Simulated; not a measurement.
This run on TlCrTe2 needs a look.

Contents of input.yaml:

```yaml
crystal:
  lattice:
    - [4.1098329924, 0.0, 0.0]
    - [-2.0549164962, 3.5592197767, 0.0]
    - [0.0, 0.0, 7.94888338]
  atoms:
    - { symbol: Tl, position: [0.0, 0.0, 0.0] }
    - { symbol: Te, position: [0.3333333333, 0.6666666667, 0.31669738] }
    - { symbol: Te, position: [0.6666666667, 0.3333333333, 0.68330262] }
    - { symbol: Cr, position: [0.0, 0.0, 0.5] }
hamiltonian:
  xc: pbe
  pseudopotentials: { kind: paw }
magnetization:
  spin_polarized: true
  initial_magnetization: 0.0
  spin_locking: { lock_magnetization: hard }
kpoints:
  mp_grid: { grid: [6, 6, 3], kspacing: 0.3 }
scf:
  occupations: { method: fermi_dirac, width: 0.05 }
  max_iter: 60
output:
  forces: true
  stress: true
  eigenvalues: true
```

Potentials or basis: built-in PAW.

Launch:

```bash
$ dft run input.yaml --threads 2 --pin off --max-ram 5632MiB --backend cpu --events-out ev --progress --plain --runs-dir out
```

Output:

```text
Error: invalid value for `kpoints.mp_grid.kspacing`: mutually exclusive with `grid` — set one or the other
```

Problem. What happened, and what is wrong with the input?

Solution. The input was rejected before any iteration. The input holds a flaw that was put in on purpose: a mesh with a zero or a mesh and a spacing (kpoints.mp_grid.kspacing = 0.3).

A sound run on the same cell differs in these lines of the main input:
```diff
@@ -19 +19 @@
-  mp_grid: { grid: [6, 6, 3], kspacing: 0.3 }
+  mp_grid: { grid: [6, 6, 3] }
@@ -22 +22 @@
-  max_iter: 60
+  lower_state_search: "off"
```
